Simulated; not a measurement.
**Density of states of ScCuO₂**

```
Sc Cu O
1.0
     1.60775    0.92823    5.69633
    -1.60775    0.92823    5.69633
     0.00000   -1.85647    5.69633
Sc Cu O
1 1 2
Direct
  0.50000 0.50000 0.50000
  0.00000 0.00000 0.00000
  0.10520 0.10520 0.10520
  0.89480 0.89480 0.89480
```

The cell comes from COD entry 1539824, which wasn't checked; take it as a given geometry.

All numbers below come from DFT, PBE, all-electron LAPW, scalar-relativistic.

Settings: a Γ-centred 12×12×12 k mesh, Fermi–Dirac smearing of 0.05 eV, basis error target 1 meV/atom, no spin polarisation.

States per eV and cell, averaged over 0.4 eV, from -6.7 to 4.7 eV, with energies (bin centres) from the valence-band top; empty bins are left out. The partial columns, the largest 3 alone, are projections on Löwdin-orthogonalised atomic shells (those that the program's projection atoms carry: the occupied ones and, for some elements, an empty d or f shell; other empty shells have no column), summed over atoms of an element. Weights on diffuse s and p shells depend on that basis and aren't pure angular character.

| E (eV) | total | O 2p | Cu 3d | Sc 3d |
| --- | --- | --- | --- | --- |
| -6.6 | 0.18 | 0.12 | 0.02 | 0.02 |
| -6.2 | 0.82 | 0.55 | 0.09 | 0.09 |
| -5.8 | 3.25 | 2.21 | 0.42 | 0.32 |
| -5.4 | 1.07 | 0.76 | 0.14 | 0.09 |
| -5.0 | 4.20 | 3.10 | 0.38 | 0.47 |
| -4.6 | 2.86 | 2.12 | 0.26 | 0.33 |
| -4.2 | 5.35 | 3.92 | 0.63 | 0.63 |
| -3.8 | 3.88 | 2.99 | 0.40 | 0.34 |
| -3.4 | 5.42 | 4.27 | 0.73 | 0.22 |
| -3.0 | 2.54 | 2.00 | 0.35 | 0.09 |
| -2.6 | 0.60 | 0.38 | 0.13 | 0.02 |
| -2.2 | 0.61 | 0.18 | 0.27 | 0.02 |
| -1.8 | 2.79 | 0.15 | 2.31 | 0.04 |
| -1.4 | 4.35 | 0.10 | 4.11 | 0.02 |
| -1.0 | 5.92 | 0.30 | 5.37 | 0.11 |
| -0.6 | 8.78 | 1.61 | 6.64 | 0.29 |
| -0.2 | 2.38 | 0.35 | 1.67 | 0.06 |
| 2.2 | 0.34 | 0.02 | 0.01 | 0.22 |
| 2.6 | 1.76 | 0.14 | 0.09 | 1.07 |
| 3.0 | 3.00 | 0.24 | 0.14 | 2.03 |
| 3.4 | 3.75 | 0.30 | 0.16 | 2.52 |
| 3.8 | 5.29 | 0.64 | 0.18 | 3.65 |
| 4.2 | 4.58 | 0.32 | 0.08 | 3.67 |
| 4.6 | 1.08 | 0.03 | 0.01 | 0.52 |

(1) Which of the resolved shells contributes most in the top eV of the valence band?

(2) Where is the centre of the filled Cu 3d states between -13 eV and the top of the filled states?

Results:

(1) Cu 3d, with 77 % of all states there; O 2p follows with 15 %.

(2) -1.46 eV from the valence-band top.

The run behind this (4 atoms in its input) took 4.6 min (wall time) on one thread (processor not recorded). The program was a development build.
